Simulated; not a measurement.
**What moves the field gradients of NbPO5?**

Cell of run 1: a structure deposited in the COD, atoms as given.

Space group P4/n:1 (No. 85); a = 6.3873, c = 4.1037 Å.

| site | Wyckoff | site symmetry | x | y | z |
| --- | --- | --- | --- | --- | --- |
| Nb | 2c | 4.. | 0.5000 | 0.0000 | 0.7828 |
| P | 2b | -4.. | 0.5000 | 0.5000 | 0.5000 |
| O5 | 2c | 4.. | 0.5000 | 0.0000 | 0.2172 |
| O7 | 8g | 1 | 0.0237 | 0.1962 | 0.2902 |

One atom of each set is listed.

Relaxed positions (PBE, cell held):

Nb (0.5000, 0.0000, 0.7844)
P (0.5000, 0.5000, 0.5000)
O5 (0.5000, 0.0000, 0.2146)
O7 (0.0341, 0.1935, 0.2831)

All runs are DFT with the program (plane waves and PAW, scalar-relativistic unless spin–orbit coupling is named, Γ-centred meshes, Fermi–Dirac smearing where given) in this cell.

Run 1: PBE, atoms as given; 420 eV, 4×4×6 k-points, smearing 0.02 eV.
Run 2: PBE, atoms relaxed; 420 eV, 4×4×6 k-points, smearing 0.02 eV.
Run 3: r2SCAN, at the relaxed atoms; 500 eV, 4×4×6 k-points, smearing 0.02 eV.

```
run  Nb V_zz (η)   P V_zz (η)   O7 V_zz (η)
  1  0.81 (0.00)  1.52 (0.00)   9.81 (0.04)
  2            ?            ?             ?
  3  0.65 (0.00)  1.09 (0.00)  10.11 (0.06)
```

V_zz in 10²¹ V/m²; 3 of the 4 sets of like atoms are followed.

Task: Estimate the row of run 2.

Result: Nb: -0.11 (0.00); P: 1.10 (0.00); O7: 9.92 (0.06). It lies nearest to run 3, from whose tensors on these sites it differs by 0.76 at most (largest principal value of the difference, on Nb). Taken one at a time, the positions of the atoms (as given or relaxed) move the tensors on these sites by up to 0.92 (largest principal value of the change, on Nb), the functional (r2SCAN with its higher cutoff) by 0.76 (Nb).

Without spin–orbit coupling (the program notes it for Nb) the gradients can shift by some per cent, and by up to a factor of two, as the program warns. In runs 1, 3 the atoms aren't at the calculated equilibrium (largest force 0.51, 0.48 eV/Å). The cell isn't the equilibrium one in run 1 (calculated pressure 7 GPa), and the entry's cell may itself be off.

Run times: 3 timed runs behind this (inputs of 14 atoms) took 27 to 87 s of wall time each, on one thread of Arm Neoverse V1. Launch command: `dft run input.yaml --threads 1 --pin off --max-ram 2560MiB --backend cpu --events-out ev --progress --plain --runs-dir out`. The hosts were shared, and the program was a development build.
